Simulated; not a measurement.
Set up this calculation, as the native input.

```
Task                : single point
Functional          : PBE
Potentials or basis : built-in PAW
Cutoff              : 420 eV (not typed: the program's choice for these potentials)
k mesh              : 5 × 5 × 5
Occupations         : fermi-dirac, width 0.05 eV
Spin                : no spin polarisation
```

Sr3AsN:

```
CELL_PARAMETERS angstrom
5.09567 0.00000 0.00000
0.00000 5.09567 0.00000
0.00000 0.00000 5.09567
ATOMIC_POSITIONS crystal
Sr 0.50107 0.49395 0.00224
Sr 0.50584 0.99991 0.49202
Sr 0.00866 0.50445 0.50635
As 0.00207 0.00458 0.00124
N 0.49831 0.51165 0.50511
```

The cell comes from a database or a generator and needn't be the stable form of this composition.

The cell isn't the ideal one: atoms moved at random, drawn with an rms of 0.05 Å.

One way to write it, as run:

input.yaml

```yaml
crystal:
  lattice:
    - [5.09566939, 0.0, 0.0]
    - [0.0, 5.09566939, 0.0]
    - [0.0, 0.0, 5.09566939]
  atoms:
    - { symbol: Sr, position: [0.501073, 0.493954, 0.002236] }
    - { symbol: Sr, position: [0.50584, -8.8e-05, 0.492016] }
    - { symbol: Sr, position: [0.008664, 0.504448, 0.506347] }
    - { symbol: As, position: [0.002074, 0.004581, 0.001243] }
    - { symbol: "N", position: [0.498309, 0.511648, 0.505107] }
hamiltonian:
  xc: pbe
  pseudopotentials: { kind: paw }
kpoints:
  mp_grid: { grid: [5, 5, 5] }
scf:
  occupations: { method: fermi_dirac, width: 0.05 }
output:
  forces: true
  stress: true
  eigenvalues: true
```

Potentials or basis: built-in PAW.

The run is started by

```console
$ dft run input.yaml --threads 2 --pin off --max-ram 5120MiB --backend cpu --events-out ev --progress --plain --runs-dir out
```

Results of the run:

* Pressure: 0.5 GPa
* Largest force: 0.248 eV/Å
* Band gap on the k mesh: 0.49 eV, direct

Caveat: odd divisions of the mesh miss points on the zone boundary, where band edges often lie, so the gap on the mesh can be too wide.

Run time: 13 s on 2 threads of Arm Neoverse V1 (shared host), peak memory 0.46 GiB.
